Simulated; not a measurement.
An input (plane waves, PAW) for LuRu3B2 that has something wrong with it:

```yaml
crystal:
  lattice:
    - [5.471817017972, 0.0, 0.0]
    - [-2.735908508986, 4.738732542424, 0.0]
    - [0.0, 0.0, 3.0193869971]
  atoms:
    - { symbol: Lu, position: [0.0, 0.0, 0.0] }
    - { symbol: B, position: [0.3333333333333, 0.6666666666667, 0.0] }
    - { symbol: B, position: [0.6666666666667, 0.3333333333333, 0.0] }
    - { symbol: Ru, position: [0.5, 0.0, 0.5] }
    - { symbol: Ru, position: [0.5, 0.5, 0.5] }
    - { symbol: Ru, position: [0.0, 0.5, 0.5] }
basis:
  ecutwfc: 420
  ecutrho_ratio: 4
kpoints:
  mp_grid: { grid: [6, 6, 10] }
hamiltonian:
  xc: pbe
scf:
  occupations: { method: fermi_dirac, width: 1.0 }
  max_iter: 50
output:
  forces: true
  stress: true
```

Launched as:
```sh
dft run input.yaml --threads 4 --pin off --max-ram 8192MiB --backend cpu --events-out ev --progress --plain --runs-dir out
```

What the program printed:

SCF trace (energy estimate counted from the last row):
| iteration | ΔE (eV) | density residual (eV) |
| --- | --- | --- |
| 1 | -0.085 | 2.75e-1 |
| 2 | -0.022 | 9.64e-2 |
| 3 | -1.3e-03 | 8.70e-3 |
| 4 | -2.0e-06 | 5.63e-4 |
| 5 | -1.9e-05 | 7.53e-5 |
| 6 | -1.0e-06 | 7.66e-6 |
| 7 | 0.000 | 2.04e-7 |
| 8 | 0.000 | 5.11e-8 |

```
SCF 1 converged in 8 iterations: F = -32689.451673 eV  dr2 = 5.11e-8
SCF converged after 8 iterations
Free energy (F): -32689.451673 eV
E sigma→0 (E₀):  -32682.948995 eV
Entropy (-TS):   -13.005355 eV (-2167.559 meV/atom)
Fermi energy:    19.348624 eV
--- Forces (eV/Å), atoms counted from 1 ---
  atom   1  Lu     0.00000000     0.00000000     0.00000000
  atom   2  B      0.00000000     0.00000000     0.00000000
  atom   3  B      0.00000000     0.00000000     0.00000000
  atom   4  Ru     0.00000000     0.00000000     0.00000000
  atom   5  Ru     0.00000000     0.00000000     0.00000000
  atom   6  Ru     0.00000000     0.00000000     0.00000000
--- Stress (GPa, compression-positive) ---
       13.404409       0.000000       0.000000
        0.000000      13.404409       0.000000
        0.000000       0.000000      17.287902
  P = ⅓ Tr σ = 14.6989 GPa (146.989 kbar)
```

Q: What is wrong with it?

A: A smearing of electronvolts. Against the sound input: scf.occupations: {"method": "gaussian", "width": 0.05} → {"method": "fermi_dirac", "width": 1.0} (the cap on iterations is only a precaution).

The run converged all the same; its pressure of 15 GPa shows the fault against the sound run's. Its energy lies 15 meV/atom from the sound one. Cost: 3.7 s on 4 threads of Arm Neoverse V1, with other jobs on the host, peak memory 0.52 GiB. The run before the change (PBE, 420 eV, 6×6×10 mesh) gave:

| run | P (GPa) | gap on the mesh (eV) | cell moment (μB) | largest force component (eV/Å) |
| --- | --- | --- | --- | --- |
| sound | 0.0 | metal | – | 0.000 |
| spoiled | 14.7 | metal | – | 0.000 |

The chain of runs began from a cell as deposited in COD, expanded in volume.

Of that run: The cell is a metal with an odd number of electrons, and spin polarisation wasn't tried.
